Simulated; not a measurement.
## CrBr2 under changes of volume

One of the cells (29.557 Å³/atom); the others are scaled copies at fixed shape and fractional positions:

```xyz
3
Lattice="3.7447 -1.8311 0.0000 3.7447 1.8311 0.0000 -0.7268 0.0000 6.4659" Properties=species:S:1:pos:R:3 pbc="T T T"
Br    2.0956    0.0000    4.9579
Br    4.6669    0.0000    1.5080
Cr    0.0000    0.0000    0.0000
```

The cell is a database's computed one.

- Program: an electronic-structure code
- Functional: PBEsol
- Potentials or basis: built-in PAW
- Cutoff: 420 eV (not typed: the program's choice for these potentials)
- k mesh: 8 × 8 × 4
- Occupations: fermi-dirac, width 0.05 eV
- Spin: collinear spin, ferromagnetic start
- Starting moments: [0.0, 0.0, 3.0] μB

```csv
volume (Å³/atom),energy over the lowest point (meV/atom),pressure (GPa),largest force (eV/Å)
27.783,0.00,-0.1,0.064
28.374,1.88,-0.9,0.125
28.966,?,?,?
29.557,14.25,-2.4,0.395
30.148,24.10,-3.0,0.517
30.739,36.03,-3.5,0.628
31.330,49.80,-4.0,0.731
```

Question: What does the run at 28.966 Å³/atom give?

Answer: Energy over the lowest point 6.74 meV/atom; pressure -1.7 GPa; largest force 0.264 eV/Å.

Worked out: A Birch-Murnaghan fit of order 3 (a polynomial in V^(-2/3)) to the other rows has its minimum at 27.74 Å³/atom, just outside them, with B0 = V·E''(V) = 43 GPa and B' = 4.6 at fixed shape and positions, which overstates the stiffness. It gives 6.75 meV/atom at 28.966 Å³/atom, against the run's 6.74, and -dE/dV = -1.7 GPa, against -1.7.

Energies are extrapolated to zero smearing.

Caveats: this functional lacks dispersion, which binds the layers, so the pressure and a relaxed spacing across them are unreliable; the PAW data sets come from PBE, with cores solved anew for the run's functional, which leaves a small shift of forces and pressure.

Timing: 7 timed runs behind this (PBEsol single point; inputs of 3 atoms) took 16 to 21 s of wall time each (median 17 s), on one thread of Intel Xeon at 2.3 GHz. Launch command: `dft run input.yaml --threads 1 --pin off --max-ram 3584MiB --backend cpu --events-out ev --progress --plain --runs-dir out`. The hosts were shared with other jobs. The program was a development build.
